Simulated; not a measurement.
Theory: DFT PBE+D3(BJ), scalar-relativistic, plane waves, PAW. All cells share a 420 eV cutoff and Γ-centred k meshes spaced at most about 0.3 Å⁻¹ (about 0.25 or finer for metals, 2π included). No spin polarisation.

These are static total energies at zero pressure.

Question: Order these relaxed structures of OsO₂ by energy, lowest first, with the energy over the lowest of them.
A. Space group P4_2/mnm (No. 136), tetragonal, a = 4.487 Å, c = 3.199 Å. Os is surrounded by 6 O at 1.96–2.01 Å; O has 3 Os at 1.96–2.01 Å.
B. Space group P-3m1 (No. 164), trigonal, a = 2.763 Å, c = 5.116 Å. Os is surrounded by 6 O at 2.05 Å; around O lie 3 Os at 2.05 Å.

Answer: A (0 meV/atom), B (374 meV/atom). Forms: A rutile type, P4_2/mnm; B cadmium iodide type, P-3m1. Counting O atoms around Os (those within 1.25 times the shortest such distance or 1.15 times the sum of covalent radii): A has Os 6; B has Os 6. Origin: A, reached from a Materials Project cell; B, invented.

These runs have no spin–orbit coupling, which can matter for Os. A magnetic state wasn't ruled out in cells without spin, among them P4_2/mnm. Cells relaxed within their symmetry can be saddle points. Some types were kept out of the candidates beforehand, so the set may lack a known form.
